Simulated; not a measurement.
TaRu:

```
CELL_PARAMETERS angstrom
3.18700 0.00000 0.00000
0.00000 3.18700 0.00000
0.00000 0.00000 3.18700
ATOMIC_POSITIONS crystal
Ta 0.50000 0.50000 0.50000
Ru 0.00000 0.00000 0.00000
```

```yaml
Program: an electronic-structure code
Task: relaxation of cell and atoms
Functional: PBE
Dispersion: D4
Potentials_or_basis: built-in PAW
Cutoff: "420 eV (not typed: the program's choice for these potentials)"
k_mesh: 8 × 8 × 8
Occupations: fermi-dirac, width 0.05 eV
Spin: no spin polarisation
```

At the start: volume 16.19 Å³/atom.

**Question.** How do energy, volume and symmetry change on relaxing?

**Answer.** It ends after 4 steps and the volume is 15.75 Å³/atom (-2.7 %); space group Pm-3m (No. 221, to 0.05 Å).

The path:
```tsv
step	energy change (eV)	largest force (eV/Å)	volume (Å³)
1	0.0000	0.0000	32.37
2	-0.0185	0.0000	31.60
3	-0.0187	0.0000	31.50
4	-0.0183	0.0000	31.50
```

Final structure:
```
CELL_PARAMETERS angstrom
3.15829 0.00000 0.00000
0.00000 3.15829 0.00000
0.00000 0.00000 3.15829
ATOMIC_POSITIONS crystal
Ta 0.50000 0.50000 0.50000
Ru 0.00000 0.00000 0.00000
```

Caveat: the plane-wave basis is chosen anew once the cell has moved, so the energies of steps on either side of that aren't comparable; pairwise dispersion overbinds metals, which lowers pressure and volume.

The PBE+D4 cell relaxation behind this (2 atoms in its input) took 4.8 s (wall time) on 2 threads of Arm Neoverse V1, with a peak memory of 0.31 GiB. Launch command: `dft run input.yaml --threads 2 --pin off --max-ram 5632MiB --backend cpu --events-out ev --progress --plain --runs-dir out`. The host was shared, and the program was a development build.
